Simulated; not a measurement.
## ScPd3: strain energy, fitted

ScPd3, Pm-3m, a = 3.943 Å. The structure is a COD entry; whether it is the stable form wasn't checked. The program: PBEsol, PAW, 420 eV, Γ-centred 14×14×14 mesh on 4 atoms, Gaussian smearing 0.10 eV; no spin polarisation. Series: equal strain along all axes, cell held, atoms fixed by symmetry; x is the strain in per cent. y is the free energy over the unstrained cell, V0 = 15.324 Å³/atom.

```
x (%) y (meV/atom)
 -6.0        330.00
 -4.0        134.56
 -2.0         30.69
  0.0          0.00
  2.0             ?
  4.0        100.22
  6.0        208.55
```

**Question.** Fit y = c2 x² + c3 x³ to the other rows, turn c2 into a modulus, and predict the missing energy.

**Answer.** Least squares on the rows shown. y = 7.4545 x² − 0.27999 x³. In eV per unit strain² c2 is 74.55; the stiffness is B for this strain (E = 9/2 B V0 ε², shape held): 2 × 74.55 × 160.2 / (9 × 15.324) = 173 GPa. The unstrained cell keeps some stress along the strain, worth a slope of 0.30 meV/atom per %, which the form leaves out. At x = 2.0 the fit asked for gives 27.58 meV/atom. The run gave 27.31 meV/atom, so the fit is 0.27 meV/atom too high, within the rms miss on the fitted rows (1.54 meV/atom).

Timing: 7 of the runs behind this (PBEsol single point; inputs of 4 atoms) took 6.3 to 8 s of wall time each (median 7.4 s), on one thread of Intel Xeon Platinum 8488C (Sapphire Rapids). Launch command: `dft run input.yaml --threads 1 --pin off --max-ram 2560MiB --backend cpu --events-out ev --progress --plain --runs-dir out`. The hosts were shared with other jobs. The program was a development build.
